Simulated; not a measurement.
The system is CaNi3.

```
Ni Ca
1.0
     2.48857    1.43678    7.99706
    -2.48857    1.43678    7.99706
     0.00000   -2.87355    7.99706
Ni Ca
9 3
Cartesian
  0.0000 0.0000 11.9956
  0.0000 0.0000 7.9779
  0.0000 0.0000 16.0133
  1.2382 -0.7149 9.9408
  0.0000 1.4297 9.9408
  -1.2382 -0.7149 9.9408
  -1.2382 0.7149 14.0504
  0.0000 -1.4297 14.0504
  1.2382 0.7149 14.0504
  0.0000 0.0000 0.0000
  0.0000 0.0000 3.3661
  0.0000 0.0000 20.6251
```

The cell is a database's computed one.

| Property | Result |
| --- | --- |
| Program | unnamed code |
| Task | relaxation of cell and atoms |
| Functional | PBE |
| Potentials or basis | built-in PAW |
| Cutoff | 420 eV (not typed: the program's choice for these potentials) |
| k mesh | 6 × 6 × 6 |
| Occupations | fermi-dirac, width 0.05 eV |
| Spin | collinear spin, ferromagnetic start |
| Starting moments | [1.0, 1.0, 1.0, 1.0, 1.0, 1.0, 1.0, 1.0, 1.0, 0.0, 0.0, 0.0] μB |

At the start: volume 14.30 Å³/atom.

Where does the relaxation end?

It ends after 5 steps and the volume is 14.64 Å³/atom (+2.4 %); space group R-3m (No. 166, to 0.05 Å); moment 2.44 μB per cell.

Step by step:
| step | energy change (eV) | largest force (eV/Å) | volume (Å³) |
| --- | --- | --- | --- |
| 1 | 0.0000 | 0.0287 | 171.56 |
| 2 | -0.0328 | 0.0292 | 174.61 |
| 3 | -0.0356 | 0.0324 | 175.63 |
| 4 | -0.0360 | 0.0043 | 175.65 |
| 5 | -0.0367 | 0.0043 | 175.65 |

Final structure:
```
Ni Ca
1.0
     2.50130    1.44412    8.10431
    -2.50130    1.44412    8.10431
     0.00000   -2.88825    8.10431
Ni Ca
9 3
Direct
  0.50000 0.50000 0.50000
  0.33232 0.33232 0.33232
  0.66768 0.66768 0.66768
  0.57972 0.08282 0.57972
  0.57972 0.57972 0.08282
  0.08282 0.57972 0.57972
  0.42028 0.91718 0.42028
  0.42028 0.42028 0.91718
  0.91718 0.42028 0.42028
  0.00000 0.00000 0.00000
  0.14019 0.14019 0.14019
  0.85981 0.85981 0.85981
```

Caveat: the plane-wave basis is chosen anew once the cell has moved, so the energies of steps on either side of that aren't comparable.

The PBE cell relaxation behind this (12 atoms in its input) took 2.6 min of wall time on 2 threads of Intel Xeon 6975P-C (Granite Rapids). Launch command: `dft run input.yaml --threads 2 --pin off --max-ram 5120MiB --backend cpu --events-out ev --progress --plain --runs-dir out`. The host was shared, and the program was a development build.
